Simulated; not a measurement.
**NbRu: the effect of functional**

Crystal: NbRu.

```xyz
2
Lattice="3.0199 0.0000 0.0000 0.0000 3.0199 0.0000 0.0000 0.0000 3.4024" Properties=species:S:1:pos:R:3 pbc="T T T"
Ru    1.5099    1.5099    1.7012
Nb    0.0000    0.0000    0.0000
```

The cell isn't the ideal one: volume scaled by 1.02.

Alike in all runs:

| Item | Value |
| --- | --- |
| Program | unnamed code |
| Task | single point |
| Potentials or basis | all-electron LAPW, scalar-relativistic |
| Basis error allowed | 0.001 eV/atom |
| k mesh | 9 × 9 × 8 |
| Occupations | fermi-dirac, width 0.05 eV |
| Spin | no spin polarisation |

```tsv
functional	cutoff	pressure (GPa)
LDA	252 eV (chosen from the basis error)	-5.4
PBEsol	253 eV (chosen from the basis error)	-0.6
r2SCAN	253 eV (chosen from the basis error)	?
```

Question: What does the run with functional r2SCAN give?

Answer: Pressure 4.4 GPa.

Wall-clock times with 2 atoms in the input: LDA single point, 26 s; PBEsol single point, 28 s; r2SCAN single point, 34 s. They ran on one thread of Arm Neoverse V1. This isn't a like-for-like benchmark. The hosts were shared with other jobs. The program was a development build.
